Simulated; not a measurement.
TiO$_{2}$: a faulty run and its cure

Intended: TiO$_{2}$, PBE, plane waves and PAW. The input:

```yaml
crystal:
  lattice:
    - [2.706034, -2.706655, 0.0]
    - [2.706034, 2.706655, 0.0]
    - [-2.633531, 0.0, 4.796637]
  atoms:
    - { symbol: Ti, position: [0.13411, 0.86589, 0.25] }
    - { symbol: Ti, position: [0.86589, 0.13411, 0.75] }
    - { symbol: O, position: [0.331221, 0.088755, 0.667149] }
    - { symbol: O, position: [0.668779, 0.911245, 0.332851] }
    - { symbol: O, position: [0.911245, 0.668779, 0.832851] }
    - { symbol: O, position: [0.088755, 0.331221, 0.167149] }
total_charge: -1
basis:
  ecutwfc: 420
kpoints:
  mp_grid: { grid: [8, 8, 6] }
hamiltonian:
  xc: pbe
scf:
  occupations: { method: fixed }
output:
  forces: true
  stress: true
  eigenvalues: true
```

Command:

```bash
dft run input.yaml --threads 1 --pin off --max-ram 2560MiB --backend cpu --events-out ev --progress --plain --runs-dir out
```

The program printed:

```text
Error: inconsistent input (scf.occupations.method, magnetization): a σ = 0 step fill (method: fixed, or a smearing width below the step floor) cannot realise an odd electron count (49) without a locked total moment — the per-k integer fill puts the same N_el/2 bands in each spin channel …
```

Task: Why did this happen?

Result: The fault is a charge on a gapped cell under fixed occupations. An odd number of electrons can't fill whole bands in two equal spin channels. The cure is a smearing, or a spin lock.

Fix:

```diff
 scf:
-  occupations: { method: fixed }
+  occupations: { method: gaussian, width: 0.05 }
```

With the mended input the run converges and gives a largest force of 0.208 eV/Å, no gap.

The mended run took 30 s on 1 thread of Intel(R) Xeon(R) Processor @ 2.50GHz (Skylake/Cascade Lake) (shared host), peak memory 0.48 GiB.